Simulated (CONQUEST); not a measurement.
GaAgS2 under changes of volume

One of the cells (21.303 Å³/atom); the others are scaled copies at fixed shape and fractional positions:

```
Ag Ga S
1.0
     5.75400    0.00000    0.00000
     0.00000    5.75400    0.00000
     0.00000    0.00000   10.29500
Ag Ga S
4 4 8
Direct
  0.00000 0.50000 0.25000
  0.50000 0.00000 0.75000
  0.00000 0.00000 0.00000
  0.50000 0.50000 0.50000
  0.00000 0.50000 0.75000
  0.50000 0.00000 0.25000
  0.00000 0.00000 0.50000
  0.50000 0.50000 0.00000
  0.25000 0.80400 0.37500
  0.75000 0.30400 0.87500
  0.19600 0.25000 0.62500
  0.69600 0.75000 0.12500
  0.25000 0.69600 0.87500
  0.75000 0.19600 0.37500
  0.30400 0.25000 0.12500
  0.80400 0.75000 0.62500
```

* Program: CONQUEST 1.3
* Functional: PBE
* Potentials or basis: PseudoDojo NC PBE, SZ, grid of 60 × 60 × 96 points
* k mesh: 5 × 5 × 3
* Occupations: fermi-dirac, width 0.05 eV
* Spin: no spin polarisation

| volume (Å³/atom) | energy over the lowest point (meV/atom) | pressure (GPa) | gap on the mesh (eV) | largest force (eV/Å) |
| --- | --- | --- | --- | --- |
| 20.025 | 242.25 | 22.2 | 1.44 | 1.718 |
| 20.451 | 186.72 | 19.6 | 1.34 | 1.606 |
| 20.877 | 137.82 | 17.1 | 1.24 | 1.517 |
| 21.303 | 95.47 | 14.8 | 1.15 | 1.431 |
| 21.729 | ? | ? | ? | ? |
| 22.155 | 26.96 | 11.0 | 0.98 | 1.255 |
| 22.581 | 0.00 | 9.4 | 0.91 | 1.190 |

What does the run at 21.729 Å³/atom give?

Energy over the lowest point 58.69 meV/atom; pressure 12.9 GPa; gap on the mesh 1.06 eV; largest force 1.333 eV/Å.

Worked out: A Birch-Murnaghan fit of order 3 (a polynomial in V^(-2/3)) to the other rows has no minimum within the range. It gives 58.61 meV/atom at 21.729 Å³/atom, against the run's 58.69, and -dE/dV = 12.8 GPa, against 12.9. A straight line through the other rows of the gap, of slope -4.43 eV per unit of ln V, gives 1.07 eV, against the run's 1.06.

Energies are extrapolated to zero smearing.

Caveats: the atomic basis is small; an odd mesh through Γ misses points on the zone boundary, where band edges often lie; the basis of atomic orbitals isn't converged, which shifts pressures, moduli and gaps; forces of over 1 eV/Å show positions far from the minimum, so gaps and moduli don't describe the material at rest. Spin-orbit coupling on Ag, Ga is left out.

Run times: 7 timed runs behind this (PBE equation of state) took 41 to 45 s of wall time each (median 43 s), on one thread of Intel Xeon Platinum 8375C (Ice Lake). Launch command: `OMP_NUM_THREADS=1 Conquest`. The hosts were shared, so the times are rough.
